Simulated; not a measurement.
# CeSi2Rh2: single point with PBEsol

CeSi2Rh2:

```xyz
5
Lattice="-2.0491 2.0491 5.0414 2.0491 -2.0491 5.0414 2.0491 2.0491 -5.0414" Properties=species:S:1:pos:R:3 pbc="T T T"
Ce   -0.0012    0.0416    0.0399
Rh    2.0628   -0.0436    2.5301
Rh    0.0292    2.0100    2.4676
Si   -0.0120    0.0229    3.8245
Si   -0.0213   -0.0051    6.3186
```

The cell is a database's computed one.

The cell isn't the ideal one: atoms moved at random, drawn with an rms of 0.05 Å.

| Property | Result |
| --- | --- |
| Program | unnamed code |
| Task | single point |
| Functional | PBEsol |
| Potentials or basis | built-in PAW |
| Cutoff | 420 eV (not typed: the program's choice for these potentials) |
| k mesh | 9 × 9 × 9 |
| Occupations | fermi-dirac, width 0.05 eV |
| Spin | collinear spin, ferromagnetic start |
| Starting moments | [1.0, 0.6, 0.6, 0.0, 0.0] μB |

| Quantity | Value |
| --- | --- |
| Pressure | -4.5 GPa |
| Band gap on the k mesh | none (metal or under the smearing width) |
| Net moment | 0.51 μB per cell |
| Absolute moment | 0.54 μB per cell |
| Site moments | Ce +0.45; Rh +0.00; Si +0.00 μB |

Stress tensor (GPa, compression positive):
```
-4.63  0.08 -0.44
 0.08 -5.37  0.03
-0.44  0.03 -3.56
```

Levels at points of the mesh, in eV from the Fermi level:
Spin up:
| k point | band 25 | band 26 | band 27 | band 28 | band 29 | band 30 |
| --- | --- | --- | --- | --- | --- | --- |
| (0.00, 0.00, 0.00) | -1.06 | -1.01 | -0.74 | -0.13 | -0.08 | -0.07 |
Spin down:
```csv
k point,band 23,band 24,band 25,band 26,band 27,band 28,band 29,band 30,band 31,band 32
"(0.00, 0.00, 0.00)",-1.77,-1.34,-1.03,-0.98,-0.66,-0.12,0.22,0.24,0.52,0.61
```

Wall time 5.2 min on 2 threads of AMD EPYC 7R43 64-Core Processor (Zen 3) (shared host), peak memory 1.7 GiB.

Caveat: the magnetic or orbital state may not be the lowest; spin-orbit coupling is left out, which moves the levels of the heavy elements; without U or exact exchange the f levels are misplaced, which can close gaps and shift moments and volumes; the PAW data sets come from PBE, with cores solved anew for the run's functional, which leaves a small shift of forces and pressure. The state reached can hang on the start; a lower one may exist.
